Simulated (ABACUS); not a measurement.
# NaFeO2 (R-3m) in ABACUS: equation of state, part 2 of 2

ABACUS 3.10.1. The steps go on from the part before.

## Step 3: Equation of state, PBEsol, collinear spin, ferromagnetic start, 10.10 Å³/atom (volume scaled by 0.96)

Input file INPUT:

```
INPUT_PARAMETERS
suffix              NaFeO2
calculation         scf
basis_type          pw
pseudo_dir          ./
symmetry            1
dft_functional      pbesol
ecutwfc             90
pseudo_rcut         7
nspin               2
nbands              25
ks_solver           dav
smearing_method     fd
smearing_sigma      0.00367493
scf_thr             1e-08
scf_nmax            100
mixing_type         broyden
mixing_beta         0.4
cal_force           1
cal_stress          1
kpar                4
```

Input file STRU:

```
ATOMIC_SPECIES
Fe 55.8450 Fe.upf
Na 22.9898 Na.upf
O 15.9990 O.upf

LATTICE_CONSTANT
1.8897261246

LATTICE_VECTORS
1.4886085622 0.8594485541 5.2649235138
-1.4886085622 0.8594485541 5.2649235138
0.0000000000 -1.7188971082 5.2649235138

ATOMIC_POSITIONS
Direct

Fe
0.0
1
0.5000000000 0.5000000000 0.5000000000 1 1 1 mag 3

Na
0.0
1
0.0000000000 0.0000000000 0.0000000000 1 1 1 mag 0

O
0.0
2
0.2348611600 0.2348611600 0.2348611600 1 1 1 mag 0
0.7651388400 0.7651388400 0.7651388400 1 1 1 mag 0
```

Input file KPT:

```
K_POINTS
0
Gamma
10 10 10 0 0 0
```

Potentials or basis: PseudoDojo NC SR 0.4.1 PBEsol standard, plane waves.

Command:

```console
OMP_NUM_THREADS=1 mpirun -np 4 abacus > log
```

running log:

```text
ABACUS v3.10.1

               Atomic-orbital Based Ab-initio Computation at UStc

 ------------------------------------------------------------------------------------

 READING GENERAL INFORMATION
                           global_out_dir = OUT.NaFeO2/
                           global_in_card = INPUT
                               pseudo_dir = ./
                              orbital_dir =
                                    DSIZE = 4
                                    GSIZE = 1

 READING UNITCELL INFORMATION
                                    ntype = 3
                  lattice constant (Bohr) = 1.88973
              lattice constant (Angstrom) = 1

 READING ATOM TYPE 1
                               atom label = Fe
                      L=0, number of zeta = 1
                      L=1, number of zeta = 1
                      L=2, number of zeta = 1
             number of atom for this type = 1
               magnetization of element 1 = 3

 READING ATOM TYPE 2
                               atom label = Na
                      L=0, number of zeta = 1
                      L=1, number of zeta = 1
                      L=2, number of zeta = 1
             number of atom for this type = 1
               magnetization of element 2 = 0

 READING ATOM TYPE 3
                               atom label = O
                      L=0, number of zeta = 1
                      L=1, number of zeta = 1
                      L=2, number of zeta = 1
             number of atom for this type = 2
               magnetization of element 3 = 0

                        TOTAL ATOM NUMBER = 4
DIRECT COORDINATES
    atom                   x                   y                   z     mag                  vx                  vy                  vz
taud_Fe1            0.5000000000        0.5000000000        0.5000000000  3.0000        0.0000000000        0.0000000000        0.0000000000
taud_Na1            0.0000000000        0.0000000000        0.0000000000  0.0000        0.0000000000        0.0000000000        0.0000000000
[... 265 lines left out ...]

 number of pseudo atomic orbitals for Fe is 4
WARNING: norm of atomic wavefunction # 3 of atomic type Fe is 0.999977, renormalized
WARNING: norm of atomic wavefunction # 4 of atomic type Fe is 0.996725, renormalized

 number of pseudo atomic orbitals for Na is 3
WARNING: norm of atomic wavefunction # 3 of atomic type Na is 0.965363, renormalized

 number of pseudo atomic orbitals for O is 2
WARNING: norm of atomic wavefunction # 2 of atomic type O is 0.999978, renormalized

 -------------------------------------------
 SELF-CONSISTENT
 -------------------------------------------
                                 init_chg = atomic

 PW ALGORITHM --------------- ION=   1  ELEC=   1--------------------------------

          total magnetism (Bohr mag/cell) = 4.51352
       absolute magnetism (Bohr mag/cell) = 4.51353
                        nelec for spin up = 20.7568
                      nelec for spin down = 16.2432
[... 177 lines left out ...]
 Density error is 1.13368499659e-09
                          Error Threshold = 5.35733213891e-11
----------------------------------------------------------
     Energy           Rydberg                 eV
----------------------------------------------------------
 E_KohnSham     -407.7260758144      -5547.3978542564
 E_KS(sigma->0) -407.7254895558      -5547.3898777989
 E_Harris       -407.7260584194      -5547.3976175843
 E_band         -36.8392217787       -501.2233260763
 E_one_elec     -217.7965364887      -2963.2739009106
 E_Hartree      126.4826462006       1720.8846864460
 E_xc           -65.4390123923       -890.3434400282
 E_Ewald        -250.9720006168      -3414.6492468485
 E_entropy(-TS) -0.0011725172        -0.0159529151
 E_descf        0.0000000000         0.0000000000
 E_exx          0.0000000000         0.0000000000
 E_Fermi        0.7407117619         10.0779005370
----------------------------------------------------------

 charge density convergence is achieved
 final etot is -5547.3978543 eV
 EFERMI = 10.077900537 eV

 STATE ENERGY(eV) AND OCCUPATIONS    NSPIN == 2
SPIN UP :
 1/29 kpoint (Cartesian) = 0.0000 0.0000 0.0000 (3949 pws)
       1       -80.2404     0.00100000
       2       -46.4884     0.00100000
       3       -46.4883     0.00100000
       4       -46.4883     0.00100000
       5       -40.2517     0.00100000
       6       -12.4859     0.00100000
[... 152 lines left out ...]
      24        19.5186    2.99625e-85
      25        20.7078        0.00000

[... levels at 52 further k points ...]

------------------------------------------------------------------------------------------
 TOTAL-FORCE (eV/Angstrom)
------------------------------------------------------------------------------------------
                       Fe1         0.0000000000         0.0000000000         0.0000000000
                       Na1         0.0000000000         0.0000000000         0.0000000000
                        O1         0.0000000000         0.0000000000         0.1910804547
                        O2         0.0000000000         0.0000000000        -0.1910804547
------------------------------------------------------------------------------------------

----------------------------------------------------------------
 TOTAL-STRESS (KBAR)
----------------------------------------------------------------
        53.6615884917        -0.0000000000         0.0000000000
         0.0000000000        53.6615884922         0.0000000000
        -0.0000000000        -0.0000000000        60.7026736687
----------------------------------------------------------------
 TOTAL-PRESSURE: 56.008617 KBAR

 --------------------------------------------
 !FINAL_ETOT_IS -5547.3978542564200325 eV
 --------------------------------------------
```

stdout:

```text
ABACUS v3.10.1

               Atomic-orbital Based Ab-initio Computation at UStc

Local thread limit: 192

[... 42 lines left out ...]
 TOTAL-STRESS (KBAR)
----------------------------------------------------------------
        53.6615884917        -0.0000000000         0.0000000000
         0.0000000000        53.6615884922         0.0000000000
        -0.0000000000        -0.0000000000        60.7026736687
----------------------------------------------------------------
 TOTAL-PRESSURE: 56.008617 KBAR
```

Results:

- Free energy: -5547.3979 eV
- Pressure: 5.6 GPa
- Largest force: 0.191 eV/Å
- Band gap on the k mesh: none (metal or under the smearing width)
- Net moment: 4.82 μB per cell
- Absolute moment: 4.82 μB per cell

Caveat: a cell with one magnetic atom can't hold antiferromagnetic order, which such compounds often take; semilocal functionals often make such compounds metallic where correlation or magnetic order opens a gap, which also shifts bond lengths.

## Step 4: Equation of state, PBEsol, collinear spin, ferromagnetic start, 10.31 Å³/atom (volume scaled by 0.98)

INPUT is that of step 3.

Changes to STRU since step 3:

```diff
@@ -9,5 +9,5 @@
 LATTICE_VECTORS
-1.4886085622 0.8594485541 5.2649235138
--1.4886085622 0.8594485541 5.2649235138
-0.0000000000 -1.7188971082 5.2649235138
+1.4988751526 0.8653759728 5.3012344785
+-1.4988751526 0.8653759728 5.3012344785
+0.0000000000 -1.7307519457 5.3012344785
```

KPT is that of step 3.

Command:

```console
OMP_NUM_THREADS=1 mpirun -np 4 abacus > log
```

Results (log left out):

```
Free energy            : -5547.4192 eV
Pressure               : 2.5 GPa
Largest force          : 0.047 eV/Å
Band gap on the k mesh : none (metal or under the smearing width)
Net moment             : 4.88 μB per cell
Absolute moment        : 4.88 μB per cell
```

Caveat: a cell with one magnetic atom can't hold antiferromagnetic order, which such compounds often take; semilocal functionals often make such compounds metallic where correlation or magnetic order opens a gap, which also shifts bond lengths.

## Step 5: Equation of state, PBEsol, collinear spin, ferromagnetic start, 10.52 Å³/atom

INPUT is that of step 4.

Changes to STRU since step 4:

```diff
@@ -9,5 +9,5 @@
 LATTICE_VECTORS
-1.4988751526 0.8653759728 5.3012344785
--1.4988751526 0.8653759728 5.3012344785
-0.0000000000 -1.7307519457 5.3012344785
+1.5090029946 0.8712232851 5.3370547170
+-1.5090029946 0.8712232851 5.3370547170
+0.0000000000 -1.7424465703 5.3370547170
```

KPT is that of step 4.

Command:

```console
OMP_NUM_THREADS=1 mpirun -np 4 abacus > log
```

Results (log left out):

* Free energy: -5547.4245 eV
* Pressure: -0.5 GPa
* Largest force: 0.092 eV/Å
* Band gap on the k mesh: none (metal or under the smearing width)
* Net moment: 4.92 μB per cell
* Absolute moment: 4.92 μB per cell

Caveat: a cell with one magnetic atom can't hold antiferromagnetic order, which such compounds often take; semilocal functionals often make such compounds metallic where correlation or magnetic order opens a gap, which also shifts bond lengths.

## Step 6: Equation of state, PBEsol, collinear spin, ferromagnetic start, 10.74 Å³/atom (volume scaled by 1.02)

INPUT is that of step 5.

Changes to STRU since step 5:

```diff
@@ -9,5 +9,5 @@
 LATTICE_VECTORS
-1.5090029946 0.8712232851 5.3370547170
--1.5090029946 0.8712232851 5.3370547170
-0.0000000000 -1.7424465703 5.3370547170
+1.5189966832 0.8769931439 5.3724004803
+-1.5189966832 0.8769931439 5.3724004803
+0.0000000000 -1.7539862879 5.3724004803
```

KPT is that of step 5.

Potentials or basis: PseudoDojo NC SR 0.4.1 PBEsol standard, plane waves.

Command:

```console
OMP_NUM_THREADS=1 mpirun -np 4 abacus > log
```

Results (log left out):

```
Free energy            : -5547.4151 eV
Pressure               : -3.1 GPa
Largest force          : 0.225 eV/Å
Band gap on the k mesh : none (metal or under the smearing width)
Net moment             : 4.94 μB per cell
Absolute moment        : 4.95 μB per cell
```

Caveat: a cell with one magnetic atom can't hold antiferromagnetic order, which such compounds often take; semilocal functionals often make such compounds metallic where correlation or magnetic order opens a gap, which also shifts bond lengths.

## Step 7: Equation of state, PBEsol, collinear spin, ferromagnetic start, 10.95 Å³/atom (volume scaled by 1.04)

INPUT is that of step 6.

Changes to STRU since step 6:

```diff
@@ -9,5 +9,5 @@
 LATTICE_VECTORS
-1.5189966832 0.8769931439 5.3724004803
--1.5189966832 0.8769931439 5.3724004803
-0.0000000000 -1.7539862879 5.3724004803
+1.5288605744 0.8826880641 5.4072871752
+-1.5288605744 0.8826880641 5.4072871752
+0.0000000000 -1.7653761284 5.4072871752
```

KPT is that of step 6.

Command:

```console
OMP_NUM_THREADS=1 mpirun -np 4 abacus > log
```

The run converged. Its results:

```
Free energy            : -5547.3922 eV
Pressure               : -5.6 GPa
Largest force          : 0.350 eV/Å
Band gap on the k mesh : none (metal or under the smearing width)
Net moment             : 4.96 μB per cell
Absolute moment        : 4.97 μB per cell
```

Caveat: a cell with one magnetic atom can't hold antiferromagnetic order, which such compounds often take; semilocal functionals often make such compounds metallic where correlation or magnetic order opens a gap, which also shifts bond lengths.

## Step 8: Equation of state, PBEsol, collinear spin, ferromagnetic start, 11.16 Å³/atom (volume scaled by 1.06)

INPUT is that of step 7.

Changes to STRU since step 7:

```diff
@@ -9,5 +9,5 @@
 LATTICE_VECTORS
-1.5288605744 0.8826880641 5.4072871752
--1.5288605744 0.8826880641 5.4072871752
-0.0000000000 -1.7653761284 5.4072871752
+1.5385988024 0.8883104327 5.4417294234
+-1.5385988024 0.8883104327 5.4417294234
+0.0000000000 -1.7766208655 5.4417294234
```

KPT is that of step 7.

Command:

```console
OMP_NUM_THREADS=1 mpirun -np 4 abacus > log
```

It converged, with:

```
Free energy            : -5547.3570 eV
Pressure               : -7.8 GPa
Largest force          : 0.466 eV/Å
Band gap on the k mesh : 0.06 eV, indirect (least direct gap 0.21 eV)
Net moment             : 4.97 μB per cell
Absolute moment        : 4.98 μB per cell
```

Caveat: a cell with one magnetic atom can't hold antiferromagnetic order, which such compounds often take.

## Step 9: Equation of state, PBEsol, collinear spin, ferromagnetic start

Potentials or basis: PseudoDojo NC SR 0.4.1 PBEsol standard, plane waves.

No new run: the results of the series are fitted here.

Results:

```yaml
Equilibrium_volume: 10.49 Å³/atom
Bulk_modulus_at_fixed_shape_and_positions: 140 GPa
Pressure_derivative_of_the_bulk_modulus: "3.1 (rough: it moves with the points fitted)"
```

Energy against volume, from the lowest point:
```csv
volume (Å³/atom),energy (meV/atom)
9.893,16.22
10.104,6.65
10.314,1.33
10.525,0.00
10.735,2.35
10.946,8.07
11.156,16.86
```

Caveat: the cell was scaled at fixed shape and fractional positions, which overstates the stiffness of a crystal with free parameters, most of all of layers and chains.
